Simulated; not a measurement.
# SiRh: further runs on the relaxed cell, part 2 of 3

The task, for SiRh: relax it again with other functionals.

DFT PBE, scalar-relativistic, plane waves, PAW. The steps go on from the part before. Steps at another level of theory say so in their titles or inputs.

### 3 The cell under PBE+D3(BJ)

input.yaml

```yaml
crystal:
  lattice:
    - [4.7180039178, 0.0, 0.0]
    - [0.0, 4.7180039178, 0.0]
    - [0.0, 0.0, 4.7180039178]
  atoms:
    - { symbol: Si, position: [0.1581130063, 0.3418869937, 0.6581130063] }
    - { symbol: Si, position: [0.3418869937, 0.6581130063, 0.1581130063] }
    - { symbol: Si, position: [0.6581130063, 0.1581130063, 0.3418869937] }
    - { symbol: Si, position: [0.8418869937, 0.8418869937, 0.8418869937] }
    - { symbol: Rh, position: [0.8477321484, 0.6522678516, 0.3477321484] }
    - { symbol: Rh, position: [0.6522678516, 0.3477321484, 0.8477321484] }
    - { symbol: Rh, position: [0.3477321484, 0.8477321484, 0.6522678516] }
    - { symbol: Rh, position: [0.1522678516, 0.1522678516, 0.1522678516] }
basis:
  ecutwfc: 420
kpoints:
  mp_grid: { grid: [8, 8, 8] }
hamiltonian:
  xc: pbe
  dispersion: d3bj
scf:
  occupations: { method: gaussian, width: 0.1 }
output:
  forces: true
  stress: true
  eigenvalues: true
relax:
  adjacent_minimum: "off"
  f_tol: 0.005
  max_steps: 50
  cell: { stress_tol: 0.05 }
```

On the command line:

```bash
> dft run input.yaml --threads 2 --pin off --max-ram 5120MiB --backend cpu --events-out ev --progress --plain --runs-dir out
```

What it wrote:

```text
Warning: RAYON_NUM_THREADS=2 ignored (pool sized by the plan → 2); use --threads N
Engine: dft, aarch64-unknown-linux-gnu
Pseudopotentials: kind: paw
Pseudopotential: Si, paw, valence charge 4, recommended cutoff 420 eV (normal), Si.paw
Pseudopotential: Rh, paw, valence charge 17, recommended cutoff 420 eV (normal), Rh.paw
Functional definition: PBE
  parameter kappa = 0.804
  parameter beta = 0.06672455060314922
  exchange = pbe_x(kappa = kappa, mu = beta*pi^2/3)
  correlation = pbe_c(beta = beta)
Crystal: 8 atoms, lattice volume = 105.021 Å³
Basis set: ecut = 420 eV, 2103 PW (Γ), exchange–correlation on 64×64×64 points (8 copies of the dense FFT grid, shifted against one another)
Bands: 51, of which v1, the nominal top of the filled ones, is band 42 counted from 1 (41 counted from 0)
Symmetry: 12 space group operations
Space group: P213 (ITA 198), of the structure as read, at distance tolerance 4.7e-5 Å
k-points: 45 of 512 (time reversal used)
Non-local potential: Si, projectors of the file, l = 0: 2, l = 1: 2, l = 2: 2
Non-local potential: Rh, projectors of the file, l = 0: 3, l = 1: 2, l = 2: 2, l = 3: 1
PAW form: soft (Blöchl's): semilocal exchange-correlation on the pseudo side does not see the compensation charge
PAW one-centre angular grid: Si, 110 points (default); XC on 64 Gauss nodes
PAW one-centre angular grid: Rh, 590 points (default); XC on 64 Gauss nodes
Initial density: superposition of atomic densities (neutral atoms: chi_scale 0, normalization atom), corrected by the library's trained network
Initial wavefunctions: pseudopotential atomic-orbital guess
Functional: x = pbe(κ = 0.804, μ = 0.2195149727645171), c = pbe(β = 0.06672455060314922)
SCF iter   1: F=—  HF=-28165.675415 eV  |F-HF|=—  |Δ(HF+E_count)|=         —  Δρ=5.96e-3  dr2=8.15e-3  ethr=1.77e-3  ⟨swp⟩=7.0  Hψ=8913  notcnv=0  defer=4
preconditioner: auto → Kerker (q_TF=auto, 2.629 Å⁻¹)  [metal: Δε(μ)=0.015 eV  Ē_g=7.384 eV  σ=0.100 eV  W_gap=0.08  n_scr=26 (ndim 8)  ℏωp=26.1 eV  f_vac=0.000  D(μ)=0.95/eV (n_scr^D=0)]
SCF iter   2: F=—  HF=-28165.678250 eV  |F-HF|=—  |Δ(HF+E_count)|=   2.84e-3  Δρ=3.28e-3  dr2=2.67e-3  ethr=9.70e-6  ⟨swp⟩=2.0  Hψ=3033  notcnv=0  defer=6
SCF iter   3: F=—  HF=-28165.679271 eV  |F-HF|=—  |Δ(HF+E_count)|=   1.02e-3  Δρ=4.69e-4  dr2=1.94e-4  ethr=3.17e-6  ⟨swp⟩=2.1  Hψ=3340  notcnv=0  defer=6
SCF iter   4: F=—  HF=-28165.679256 eV  |F-HF|=—  |Δ(HF+E_count)|=   1.48e-5  Δρ=1.94e-4  dr2=3.18e-5  ethr=2.31e-7  ⟨swp⟩=2.0  Hψ=3079  notcnv=0  defer=6
SCF iter   5: F=—  HF=-28165.679075 eV  |F-HF|=—  |Δ(HF+E_count)|=   1.81e-4  Δρ=3.09e-5  dr2=7.54e-7  ethr=3.78e-8  ⟨swp⟩=2.0  Hψ=3228  notcnv=0  defer=6
SCF iter   6: F=-28165.679075 eV  HF=-28165.679075 eV  |F-HF|=1.43e-8  |Δ(HF+E_count)|=   1.11e-7  Δρ=6.13e-6  dr2=4.30e-8  ethr=1.19e-10  ⟨swp⟩=8.8  Hψ=9254  notcnv=0
SCF 1 converged in 6 iterations: F = -28165.679075 eV  dr2 = 4.30e-8
relax step   1: F+E_penalty+E_count = -28165.67907482 eV  Δ(F+E_penalty+E_count) = +0.000e0 eV  max|allowed force component| = 4.597e-3 eV/Å  Δτ_max = 0.0000 Å  P = -7.228 GPa  Ω = 105.021 Å³  (6 SCF iters, dr2 threshold 1.00e-7 eV, accepted)
Crystal: 8 atoms, lattice volume = 101.107 Å³
Basis set: ecut = 420 eV, 1935 PW (Γ), exchange–correlation on 64×64×64 points (8 copies of the dense FFT grid, shifted against one another)
Initial density: handed on by an earlier stage of this run
Initial wavefunctions: those handed on with the density
iter 1 solved again at ethr=5.29e-5 eV; its pass at ethr=3.10e-3 eV (dr2=4.44e-2 eV) is discarded
SCF iter   1: F=—  HF=-28165.762173 eV  |F-HF|=—  |Δ(HF+E_count)|=         —  Δρ=5.25e-3  dr2=4.08e-2  ethr=5.29e-5  ⟨swp⟩=1.2  Hψ=10671  notcnv=0
preconditioner: auto → Kerker (q_TF=auto, 2.645 Å⁻¹)  [metal: Δε(μ)=0.017 eV  Ē_g=7.683 eV  σ=0.100 eV  W_gap=0.09  n_scr=26 (ndim 8)  ℏωp=26.6 eV  f_vac=0.000  D(μ)=0.89/eV (n_scr^D=0)]
SCF iter   2: F=—  HF=-28165.755378 eV  |F-HF|=—  |Δ(HF+E_count)|=   6.79e-3  Δρ=2.46e-3  dr2=8.98e-3  ethr=4.86e-5  ⟨swp⟩=1.0  Hψ=2295  notcnv=0
SCF iter   3: F=—  HF=-28165.753820 eV  |F-HF|=—  |Δ(HF+E_count)|=   1.56e-3  Δρ=5.26e-4  dr2=1.87e-4  ethr=1.07e-5  ⟨swp⟩=2.0  Hψ=3018  notcnv=0
SCF iter   4: F=—  HF=-28165.753655 eV  |F-HF|=—  |Δ(HF+E_count)|=   1.65e-4  Δρ=1.14e-4  dr2=1.90e-5  ethr=2.23e-7  ⟨swp⟩=3.0  Hψ=3970  notcnv=0
iter 5 did not close the SCF: its close was put off for the readings that it lacked (scf_convergence_deferred on its scf_iter line)
SCF iter   5: F=-28165.753652 eV  HF=-28165.753652 eV  |F-HF|=3.65e-7  |Δ(HF+E_count)|=   2.84e-6  Δρ=2.44e-5  dr2=5.86e-7  ethr=2.26e-8  ⟨swp⟩=2.0  Hψ=3191  notcnv=0
SCF iter   6: F=-28165.753652 eV  HF=-28165.753652 eV  |F-HF|=4.52e-9  |Δ(HF+E_count)|=   1.34e-7  Δρ=3.70e-6  dr2=1.40e-8  ethr=6.98e-10  ⟨swp⟩=3.2  Hψ=8487  notcnv=0
SCF 2 converged in 6 iterations: F = -28165.753652 eV  dr2 = 1.40e-8
relax step   2: F+E_penalty+E_count = -28165.75365234 eV  Δ(F+E_penalty+E_count) = -7.458e-2 eV  max|allowed force component| = 2.480e-2 eV/Å  Δτ_max = 0.0042 Å  P = +1.622 GPa  Ω = 101.107 Å³  energy of the carried Pulay correction = +1.936e-3 eV  (6 SCF iters, dr2 threshold 8.00e-7 eV, accepted)
Crystal: 8 atoms, lattice volume = 101.791 Å³
iter 1 solved again at ethr=1.24e-6 eV; its pass at ethr=3.10e-3 eV (dr2=1.04e-3 eV) is discarded
SCF iter   1: F=—  HF=-28165.757139 eV  |F-HF|=—  |Δ(HF+E_count)|=         —  Δρ=9.19e-4  dr2=1.20e-3  ethr=1.24e-6  ⟨swp⟩=2.0  Hψ=9960  notcnv=0
preconditioner: auto → Kerker (q_TF=auto, 2.642 Å⁻¹)  [metal: Δε(μ)=0.017 eV  Ē_g=7.642 eV  σ=0.100 eV  W_gap=0.10  n_scr=26 (ndim 8)  ℏωp=26.5 eV  f_vac=0.000  D(μ)=0.91/eV (n_scr^D=0)]
SCF iter   2: F=—  HF=-28165.756939 eV  |F-HF|=—  |Δ(HF+E_count)|=   2.00e-4  Δρ=4.30e-4  dr2=2.53e-4  ethr=1.24e-6  ⟨swp⟩=1.0  Hψ=2335  notcnv=0
SCF iter   3: F=—  HF=-28165.756746 eV  |F-HF|=—  |Δ(HF+E_count)|=   1.93e-4  Δρ=9.23e-5  dr2=6.59e-6  ethr=3.01e-7  ⟨swp⟩=2.2  Hψ=3082  notcnv=0
iter 4 did not close the SCF: its close was put off for the readings that it lacked (scf_convergence_deferred on its scf_iter line)
SCF iter   4: F=-28165.756745 eV  HF=-28165.756745 eV  |F-HF|=1.05e-7  |Δ(HF+E_count)|=   1.01e-6  Δρ=1.36e-5  dr2=2.24e-7  ethr=7.84e-9  ⟨swp⟩=2.4  Hψ=3657  notcnv=0
iter 5 did not close the SCF: its close was put off for the readings that it lacked (scf_convergence_deferred on its scf_iter line)
SCF iter   5: F=-28165.756745 eV  HF=-28165.756745 eV  |F-HF|=3.04e-9  |Δ(HF+E_count)|=   3.04e-8  Δρ=3.15e-6  dr2=7.49e-9  ethr=2.67e-10  ⟨swp⟩=2.5  Hψ=4001  notcnv=0
SCF iter   6: F=-28165.756745 eV  HF=-28165.756745 eV  |F-HF|=3.60e-10  |Δ(HF+E_count)|=   2.04e-9  Δρ=8.65e-7  dr2=6.73e-10  ethr=8.91e-12  ⟨swp⟩=1.0  Hψ=6103  notcnv=0
SCF 3 converged in 6 iterations: F = -28165.756745 eV  dr2 = 6.73e-10
relax step   3: F+E_penalty+E_count = -28165.75674493 eV  Δ(F+E_penalty+E_count) = -3.093e-3 eV  max|allowed force component| = 1.475e-2 eV/Å  Δτ_max = 0.0015 Å  P = -0.090 GPa  Ω = 101.791 Å³  energy of the carried Pulay correction = +1.592e-3 eV  (6 SCF iters, dr2 threshold 8.00e-7 eV, accepted)
Crystal: 8 atoms, lattice volume = 101.731 Å³
iter 1 solved again at ethr=4.10e-7 eV; its pass at ethr=3.10e-3 eV (dr2=3.45e-4 eV) is discarded
SCF iter   1: F=—  HF=-28165.757295 eV  |F-HF|=—  |Δ(HF+E_count)|=         —  Δρ=7.73e-4  dr2=3.64e-4  ethr=4.10e-7  ⟨swp⟩=2.1  Hψ=8997  notcnv=0
preconditioner: auto → Kerker (q_TF=auto, 2.643 Å⁻¹)  [metal: Δε(μ)=0.018 eV  Ē_g=7.642 eV  σ=0.100 eV  W_gap=0.10  n_scr=26 (ndim 8)  ℏωp=26.5 eV  f_vac=0.000  D(μ)=0.91/eV (n_scr^D=0)]
SCF iter   2: F=—  HF=-28165.757252 eV  |F-HF|=—  |Δ(HF+E_count)|=   4.27e-5  Δρ=4.35e-4  dr2=1.22e-4  ethr=4.10e-7  ⟨swp⟩=1.0  Hψ=2295  notcnv=0
SCF iter   3: F=—  HF=-28165.757223 eV  |F-HF|=—  |Δ(HF+E_count)|=   2.90e-5  Δρ=5.65e-5  dr2=4.35e-6  ethr=1.45e-7  ⟨swp⟩=2.0  Hψ=3444  notcnv=0
SCF iter   4: F=—  HF=-28165.757056 eV  |F-HF|=—  |Δ(HF+E_count)|=   1.67e-4  Δρ=1.88e-5  dr2=1.99e-7  ethr=5.18e-9  ⟨swp⟩=2.0  Hψ=3450  notcnv=0
iter 5 did not close the SCF: its close was put off for the readings that it lacked (scf_convergence_deferred on its scf_iter line)
SCF iter   5: F=-28165.757056 eV  HF=-28165.757056 eV  |F-HF|=5.76e-9  |Δ(HF+E_count)|=   2.63e-8  Δρ=4.12e-6  dr2=1.35e-8  ethr=2.37e-10  ⟨swp⟩=2.0  Hψ=3377  notcnv=0
SCF iter   6: F=-28165.757056 eV  HF=-28165.757056 eV  |F-HF|=3.24e-10  |Δ(HF+E_count)|=   1.99e-9  Δρ=1.49e-6  dr2=1.10e-9  ethr=1.61e-11  ⟨swp⟩=2.1  Hψ=8176  notcnv=0
SCF 4 converged in 6 iterations: F = -28165.757056 eV  dr2 = 1.10e-9
relax step   4: F+E_penalty+E_count = -28165.75705566 eV  Δ(F+E_penalty+E_count) = -3.107e-4 eV  max|allowed force component| = 1.611e-3 eV/Å  Δτ_max = 0.0054 Å  P = +0.007 GPa  Ω = 101.731 Å³  energy of the carried Pulay correction = +1.622e-3 eV  (6 SCF iters, dr2 threshold 2.04e-8 eV, accepted)
Initial wavefunctions: pseudopotential atomic-orbital guess (no wavefunctions were taken with the density)
iter 1 solved again at ethr=2.96e-7 eV; its pass at ethr=3.10e-3 eV (dr2=2.48e-4 eV) is discarded
SCF iter   1: F=—  HF=-28165.755635 eV  |F-HF|=—  |Δ(HF+E_count)|=         —  Δρ=7.51e-5  dr2=9.73e-7  ethr=2.96e-7  ⟨swp⟩=3.0  Hψ=14048  notcnv=0
preconditioner: auto → Kerker (q_TF=auto, 2.643 Å⁻¹)  [metal: Δε(μ)=0.018 eV  Ē_g=7.644 eV  σ=0.100 eV  W_gap=0.10  n_scr=26 (ndim 8)  ℏωp=26.5 eV  f_vac=0.000  D(μ)=0.91/eV (n_scr^D=0)]
SCF iter   2: F=—  HF=-28165.755470 eV  |F-HF|=—  |Δ(HF+E_count)|=   1.65e-4  Δρ=3.79e-5  dr2=2.19e-7  ethr=1.16e-9  ⟨swp⟩=2.7  Hψ=4149  notcnv=0
SCF iter   3: F=—  HF=-28165.755470 eV  |F-HF|=—  |Δ(HF+E_count)|=   1.93e-7  Δρ=5.58e-6  dr2=5.22e-9  ethr=2.60e-10  ⟨swp⟩=3.0  Hψ=4183  notcnv=0
SCF iter   4: F=—  HF=-28165.755470 eV  |F-HF|=—  |Δ(HF+E_count)|=   7.75e-9  Δρ=5.31e-7  dr2=8.90e-11  ethr=6.21e-12  ⟨swp⟩=2.0  Hψ=4171  notcnv=0
iter 5 did not close the SCF: its close was put off for the readings that it lacked (scf_convergence_deferred on its scf_iter line)
SCF iter   5: F=-28165.755470 eV  HF=-28165.755470 eV  |F-HF|=0.00e0  |Δ(HF+E_count)|=  8.73e-11  Δρ=1.28e-7  dr2=1.39e-11  ethr=1.00e-12  ⟨swp⟩=1.0  Hψ=2295  notcnv=0
iter 6 did not close the SCF: its close was put off for the readings that it lacked (scf_convergence_deferred on its scf_iter line)
SCF iter   6: F=-28165.755470 eV  HF=-28165.755470 eV  |F-HF|=0.00e0  |Δ(HF+E_count)|=  7.28e-12  Δρ=2.39e-8  dr2=3.89e-13  ethr=1.00e-12  ⟨swp⟩=1.0  Hψ=2295  notcnv=0
iter 7 did not close the SCF: its close was put off for the readings that it lacked (scf_convergence_deferred on its scf_iter line)
SCF iter   7: F=-28165.755470 eV  HF=-28165.755470 eV  |F-HF|=3.64e-12  |Δ(HF+E_count)|=  3.64e-12  Δρ=6.44e-9  dr2=4.74e-14  ethr=1.00e-12  ⟨swp⟩=1.0  Hψ=2295  notcnv=0
iter 8 did not close the SCF: its close was put off for the readings that it lacked (scf_convergence_deferred on its scf_iter line)
SCF iter   8: F=-28165.755470 eV  HF=-28165.755470 eV  |F-HF|=0.00e0  |Δ(HF+E_count)|=  3.64e-12  Δρ=2.62e-9  dr2=2.40e-15  ethr=1.00e-12  ⟨swp⟩=1.0  Hψ=2295  notcnv=0
SCF iter   9: F=-28165.755470 eV  HF=-28165.755470 eV  |F-HF|=0.00e0  |Δ(HF+E_count)|=    0.00e0  Δρ=5.08e-10  dr2=9.47e-17  ethr=1.00e-12  ⟨swp⟩=1.0  Hψ=4796  notcnv=0
SCF 5 converged in 9 iterations: F = -28165.755470 eV  dr2 = 9.47e-17
relax step   5: F+E_penalty+E_count = -28165.75547018 eV  Δ(F+E_penalty+E_count) = +1.585e-3 eV  max|allowed force component| = 1.563e-3 eV/Å  Δτ_max = 0.0000 Å  P = +0.008 GPa  Ω = 101.731 Å³  stress off target by 8.35e-3 GPa  SCF on the basis re-selected at this cell (its energy is not comparable with the rows above)  (9 SCF iters)
basis re-selected at this cell: Δ(F+E_penalty+E_count) = +1.585e-3 eV, ΔP = +0.001 GPa vs the last step (what re-selecting the basis moved, of the pressure what is left beyond the Pulay correction that the steps carried, after the strain that the cell walked since its last selection, with what the two solves' SCF thresholds leave and, on support functions, any second-order correction that the steps lacked; it is no measure of the basis error at this ecutwfc). This SCF's stress stands 8.35e-3 GPa from its target on what of the cell is left free (relax.cell.stress_tol is 5.00e-2 GPa) and its largest allowed force component is 1.56e-3 eV/Å (relax.f_tol is 5.00e-3 eV/Å): within both
SCF converged after 9 iterations
Free energy (F): -28165.755470 eV
Harris-Foulkes:  -28165.755470 eV  (|F-HF|=0.00e0)
Internal energy: -28165.750921 eV  (E = F + TS)
E sigma→0 (E₀):  -28165.753196 eV
Entropy (-TS):   -0.004549 eV (-0.569 meV/atom)
Fermi energy:    18.631368 eV
--- Per-component energies (eV) ---
  E_band       = -422.160897
  E_kinetic    = 2489.050956
  E_local      = -8351.364606  (includes V_loc(G=0)·N_el)
  E_nonlocal   = 1515.425595
  E_hartree    = 3171.590492
  E_xc         = -1121.847580
  E_vxc        = -1319.900541  (∫ρ·V_xc dr)
  E_paw        = -16401.039663  (= ΣΔE_a)
  E_vpaw       = -1098.556720  (= ΣTr[D̂ρ^β])
  E_aug_tail   = 0.003434  (compensation charges beyond the density's cutoff)
  E_ewald      = -9462.847974
  E_disp       = -4.721575  (pairwise vdW)
  E_smearing   = -0.004549  (= −TS)
  E_closure    = 0.000000  (closes the sum)
  Σ components = -28165.755470   (vs F -28165.755470, Δ=0.00e0)
--- Forces (eV/Å), atoms counted from 1 ---
  atom   1  Si    -0.00103058     0.00103058    -0.00103058
  atom   2  Si     0.00103058    -0.00103058    -0.00103058
  atom   3  Si    -0.00103058    -0.00103058     0.00103058
  atom   4  Si     0.00103058     0.00103058     0.00103058
  atom   5  Rh     0.00156336    -0.00156336     0.00156336
  atom   6  Rh    -0.00156336     0.00156336     0.00156336
  atom   7  Rh     0.00156336     0.00156336    -0.00156336
  atom   8  Rh    -0.00156336    -0.00156336    -0.00156336
  max |Σ_I F_I| component: 1.09e-16 eV/Å
--- Stress (GPa, compression-positive) ---
        0.008348       0.000000       0.000000
        0.000000       0.008348      -0.000000
        0.000000      -0.000000       0.008348
  P = ⅓ Tr σ = 0.0083 GPa (0.083 kbar)
--- Band table (eV; the first three rows and the last of 45) ---
  k-point 0: bands = ["-60.1951", "-60.1632", "-60.1632", "-60.1632", "-28.2284", "-28.2284", "-28.2284", "-28.1740", "-28.1740", "-28.1740", "-28.0992", "-28.0743", "-28.0743", "-28.0237", "-28.0237", "-28.0237", "5.6112", "9.7649", "9.7649", "9.7649", "12.7312", "12.7312", "12.7312", "13.3554", "13.3554", "13.3554", "14.0439", "14.4205", "14.4205", "14.6791", "14.6791", "14.6791", "15.7374", "15.7374", "15.7374", "17.1416", "17.1416", "17.1678", "17.1678", "17.1678", "18.6602", "18.6602", "18.6602", "20.9459", "20.9459", "20.9459", "22.0940", "22.0940", "23.0303", "23.0303", "23.0303"]
  k-point 1: bands = ["-60.1942", "-60.1668", "-60.1629", "-60.1607", "-28.2390", "-28.2303", "-28.2144", "-28.1918", "-28.1788", "-28.1512", "-28.1026", "-28.0730", "-28.0699", "-28.0266", "-28.0264", "-28.0230", "5.7237", "9.3085", "9.8072", "10.1214", "12.3795", "12.7572", "12.9385", "13.0428", "13.2142", "13.8849", "14.1468", "14.3172", "14.4440", "14.5039", "14.7621", "14.7793", "15.5929", "15.7184", "15.9121", "16.8831", "16.9125", "17.0970", "17.2055", "17.4741", "18.4346", "18.5671", "19.1207", "20.5843", "20.8378", "21.2138", "21.7582", "22.1356", "22.8880", "23.0135", "23.0855"]
  k-point 2: bands = ["-60.1915", "-60.1715", "-60.1620", "-60.1594", "-28.2446", "-28.2348", "-28.2109", "-28.1901", "-28.1892", "-28.1266", "-28.1126", "-28.0703", "-28.0595", "-28.0333", "-28.0309", "-28.0247", "6.0536", "8.7116", "9.9265", "10.3795", "12.0104", "12.7146", "12.9462", "13.0632", "13.1581", "14.0854", "14.2428", "14.3114", "14.3854", "14.6618", "14.8483", "14.8575", "15.4868", "15.6943", "16.0662", "16.4145", "16.7276", "16.9481", "17.3292", "17.4768", "18.2955", "18.3082", "19.7288", "20.3694", "20.6385", "21.1954", "21.4412", "22.2096", "22.9277", "23.0038", "23.3936"]
  k-point 44: bands = ["-60.1711", "-60.1711", "-60.1711", "-60.1711", "-28.2363", "-28.2363", "-28.2363", "-28.2363", "-28.1198", "-28.1198", "-28.1198", "-28.1198", "-28.0272", "-28.0272", "-28.0272", "-28.0272", "9.2046", "9.2046", "9.2046", "9.2046", "11.8761", "11.8761", "11.8761", "11.8761", "13.8832", "13.8832", "13.8832", "13.8832", "14.2712", "14.2712", "14.2712", "14.2712", "16.3291", "16.3291", "16.3291", "16.3291", "16.5866", "16.5866", "16.5866", "16.5866", "18.1333", "18.1333", "18.1333", "18.1333", "22.8482", "22.8482", "22.8482", "22.8482", "24.1684", "24.1684", "24.1684"]
--- Relaxed structure (4 steps of the walk, 4 accepted, 1 SCFs on fresh bases) ---
  F+E_penalty+E_count = -28165.75547018 eV   max|allowed force component| = 1.563e-3 eV/Å   (the final SCF, on the basis selected at the relaxed cell)
  cell:  # Å, volume = 101.7312 Å³
    - [4.66822015850602, 1.283953296258157e-34, -2.0543252740130515e-33]
    - [-2.5679065925163143e-34, 4.66822015850602, 2.5679065925163143e-34]
    - [-2.5679065925163142e-33, 2.5679065925163143e-34, 4.66822015850602]
  atoms:
    - { symbol: Si, position: [0.15754054958358774, 0.3424594504164122, 0.6575405495835879] }
    - { symbol: Si, position: [0.3424594504164122, 0.6575405495835879, 0.15754054958358774] }
    - { symbol: Si, position: [0.6575405495835879, 0.15754054958358774, 0.3424594504164122] }
    - { symbol: Si, position: [0.8424594504164122, 0.8424594504164122, 0.8424594504164122] }
    - { symbol: Rh, position: [0.8469042848958506, 0.6530957151041494, 0.3469042848958506] }
    - { symbol: Rh, position: [0.6530957151041494, 0.3469042848958506, 0.8469042848958506] }
    - { symbol: Rh, position: [0.3469042848958506, 0.8469042848958506, 0.6530957151041494] }
    - { symbol: Rh, position: [0.1530957151041494, 0.1530957151041494, 0.1530957151041494] }
```

It took 61 s on 2 threads of Arm Neoverse V1, shared host; peak memory 0.47 GiB.

Relaxation path:

```
step  energy from step 1 (eV/cell)  largest force component (eV/Å)  pressure (GPa)  volume (Å³)
   1                        0.0000                          0.0046           -7.23       105.02
   2                       -0.0746                          0.0248            1.62       101.11
   3                       -0.0777                          0.0148           -0.09       101.79
   4                       -0.0780                          0.0016            0.01       101.73
   5                       -0.0764                          0.0016            0.01       101.73
```

Step 1 is the start. Step 5 repeats the geometry before it on a plane-wave basis chosen anew for that cell, so its energy need not be comparable with the rows above.

|  | before | after | change |
| --- | --- | --- | --- |
| a (Å) | 4.718 | 4.668 | -1.1 % |
| b (Å) | 4.718 | 4.668 | -1.1 % |
| c (Å) | 4.718 | 4.668 | -1.1 % |
| volume (Å³/atom) | 13.13 | 12.72 | -3.1 % |
| shortest distance (Å) | 2.497 | 2.477 | -0.8 % |
| space group (0.01 Å) | P2_13 | P2_13 | same |

Forces and stress were held to the start's 12 operations: a distortion of lower symmetry was not tested.

(Continued in part 3 of 3.)
